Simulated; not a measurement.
Mg on a Ga site in GaAs

Theory: DFT LDA, scalar-relativistic, plane waves, PAW. (420 eV cutoff, 3×3×3 k-mesh, Gaussian smearing of 0.02 eV, collinear spin in charge 0 alone)

Host crystal, relaxed:

```
Ga As
1.0
     0.00000    2.80169    2.80169
     2.80169    0.00000    2.80169
     2.80169    2.80169    0.00000
Ga As
1 1
Direct
  0.00000 0.00000 0.00000
  0.75000 0.75000 0.75000
```

Supercell of 32 atoms, rows in host cell vectors: 1 -3 1; -3 1 1; 1 1 -3. Atoms relax at the host's cell from a start displaced at random by 0.06 Å near the defect, so other minima may exist. The cell is small, so energies carry finite-size errors of tenths of an eV. The host's Kohn–Sham gap is 0.49 eV. Charged cells are corrected for image charges with the computed static dielectric tensor (mean 15.8) and aligned with the host's potential at far atoms (alignment terms reach 0.06 eV; the program doubts the alignment in some charges, where it is up to 0.06 eV). No band-filling term is added, and the Fermi level counts from the host's valence band top.

Starting moments were lost in some runs.

Defect: Mg on a Ga site at (0.000, 0.000, 0.000) of the host cell.

Problem. Does the neutral defect carry a moment, and how do its surroundings relax?

Solution. It adds no moment. The nearest neighbours before are 4 As at 2.43 Å; after relaxation the atoms near the site are 4 As at 2.51 Å; the largest move is 0.09 Å.

Problem. Charges 0, -1 were computed. Which is stable where in the gap?

Solution. Among the charges computed the stable one is 0 at the valence band top, changing to -1 at 0.09 eV. In charge 0 the cell has partly filled bands: a level of the defect may be part filled, the carrier may sit in the host's bands, or levels may cross between the k points, so transitions that involve it are doubtful. Levels between neighbouring charges: (0/-1) 0.09 eV.

Cost: 3 runs of about 88 core-minutes in all, on Intel Xeon Processor @ 2.70GHz (shared hosts).